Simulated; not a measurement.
ZrIn: strain energy, fitted

ZrIn, P4/mmm, a = 3.159 Å, c = 4.448 Å. The structure is a Materials Project entry; whether it is the stable form wasn't checked. The program: PBE, PAW, 420 eV, Γ-centred 14×14×10 mesh on 2 atoms, Gaussian smearing 0.10 eV; no spin polarisation. Series: shear of c along a, cell held, atoms fixed by symmetry; x is the strain in per cent (engineering shear). y is the free energy over the unstrained cell, V0 = 22.202 Å³/atom. Symmetry makes y even in x.

```tsv
x (%)	y (meV/atom)
0.0	0.00
1.0	0.53
2.0	?
3.0	4.78
4.0	8.49
6.0	19.04
```

Fit y = c2 x² + c4 x⁴ to the other rows, turn c2 into a modulus, and predict the missing energy.

Least squares on the rows shown. y = 0.53194 x² − 8.4644×10⁻⁵ x⁴. In eV per unit strain² c2 is 5.319; this is the shear stiffness (E = ½ C V0 γ²): 2 × 5.319 × 160.2 / (22.202) = 77 GPa. At x = 2.0 the fit asked for gives 2.13 meV/atom. The run gave 2.13 meV/atom, the same to the digits shown.

Time and hardware: 6 of the runs behind this (PBE single point; inputs of 2 atoms) took 8 to 28 s of wall time each (median 22 s), on one thread (processor not recorded). The program was a development build.
